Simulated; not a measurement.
## What is wrong with this input? (Mn3Al)

The input below was meant for crystalline Mn3Al, with PBEsol, plane waves and PAW.

```yaml
crystal:
  lattice:
    - [0.0, 2.858028, 2.858028]
    - [2.858028, 0.0, 2.858028]
    - [2.858028, 2.858028, 0.0]
  atoms:
    - { symbol: Mn, position: [0.75, 0.75, 0.75], spin: -1.26 }
    - { symbol: Mn, position: [0.25, 0.25, 0.25], spin: -1.26 }
    - { symbol: Mn, position: [0.0, 0.0, 0.0], spin: 2.54 }
    - { symbol: Al, position: [0.5, 0.5, 0.5] }
basis:
  ecutwfc: 420
kpoints:
  mp_grid: { grid: [12, 12, 12] }
hamiltonian:
  xc: hse
scf:
  occupations: { method: gaussian, width: 0.1 }
output:
  forces: true
  stress: true
  eigenvalues: true
  populations: true
magnetization:
  spin_polarized: true
```

Command:

```bash
dft run input.yaml --threads 1 --pin off --max-ram 2560MiB --backend cpu --events-out ev --progress --plain --runs-dir out
```

From the log:

```text
Error: YAML parse error: error: line 16 column 7: hamiltonian.xc: unknown variant `hse`, expected one of `lda`, `lda-pw`, `pw92`, `pbe`, `pbesol`, `rpbe`, `revpbe`, `blyp`, `pbe0`, `revpbe0`, `b3lyp`, `b3lyp5`, `hse06`, `wpbeh`, `hiss`, `lc_wpbe`, `cam_b3lyp`, `hf`, `r2scan`, `r2scanh`, `r2scan0`, `r2scan50`
  --> <input>:16:7
   |
14 |   mp_grid: { grid: [12, 12, 12] }
15 | hamiltonian:
16 |   xc: hse
   |       ^ hamiltonian.xc: unknown variant `hse`, expected one of `lda`, `lda-pw`, `pw92`, `pbe`, `pbesol`, `rpbe`, `revpbe`, `blyp`, `pbe0`, `revpbe0`, `b3lyp`, `b3lyp5`, `hse06`, `wpbeh`, `hiss`, `lc_wpbe`, `cam_b3lyp`, `hf`, `r2scan`, `r2scanh`, `r2scan0`, `r2scan50`
17 | scf:
18 |   occupations: { method: gaussian, width: 0.1 }
   |
```

**Question.** What is wrong, and how is it cured?

**Answer.** The fault is a functional's name that the program doesn't know. The name isn't in the program's list. The cure is a listed name.

Fix (which also takes the starting moments of the reference run):

```diff
 crystal:
   atoms:
-    - { symbol: Mn, position: [0.75, 0.75, 0.75], spin: -1.26 }
-    - { symbol: Mn, position: [0.25, 0.25, 0.25], spin: -1.26 }
-    - { symbol: Mn, position: [0.0, 0.0, 0.0], spin: 2.54 }
+    - { symbol: Mn, position: [0.75, 0.75, 0.75], spin: 1.05 }
+    - { symbol: Mn, position: [0.25, 0.25, 0.25], spin: 1.05 }
+    - { symbol: Mn, position: [0.0, 0.0, 0.0], spin: 0.97 }
 hamiltonian:
-  xc: hse
+  xc: pbesol
```

With the mended input the run converges and gives site moments (μB) Mn -1.14 (×2), Mn +2.31, no gap.

The mended run took 110 s on 1 thread of Intel(R) Xeon(R) Platinum 8259CL CPU @ 2.50GHz (Skylake/Cascade Lake) (shared host), peak memory 0.87 GiB.